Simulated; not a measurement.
## LiGaO$_{2}$: a sublattice moved along a line

Level of theory: DFT PBEsol, scalar-relativistic, plane waves, PAW. Cutoff 420 eV, Γ-centred 9×9×9 k-points, Gaussian smearing of 0.05 eV. No spin polarisation. Energies are free energies at this smearing, counted from the undisturbed cell; pressure is positive in compression.

Zero of the scan (as given, not relaxed at this level; it stands at 0.0 GPa, and it needn't be the usual structure):

```
Li Ga O
1.0
     1.45565    0.84042    4.82200
    -1.45565    0.84042    4.82200
     0.00000   -1.68084    4.82200
Li Ga O
1 1 2
Direct
  0.00000 0.00000 0.00000
  0.50000 0.50000 0.50000
  0.24170 0.24170 0.24170
  0.75830 0.75830 0.75830
```

Every Li atom is moved by x along the Cartesian unit vector (-0.680, -0.393, -0.619); the cell and all other atoms stay fixed.

| x (Å) | ΔE (meV/cell) | force along x on the moved atoms (eV/Å) | gap on the mesh (eV) |
| --- | --- | --- | --- |
| -0.3000 | 130.1 | 1.03 | 3.89 |
| -0.1500 | 28.2 | 0.39 | 4.01 |
| 0.0000 | 0.0 | 0.00 | 4.04 |
| 0.2250 | 67.4 | -0.66 | 3.97 |

Time and hardware: 4 of the runs behind this (PBEsol single point; inputs of 4 atoms) took 3.1 to 11 s of wall time each, on one thread (processor not recorded). The program was a development build.
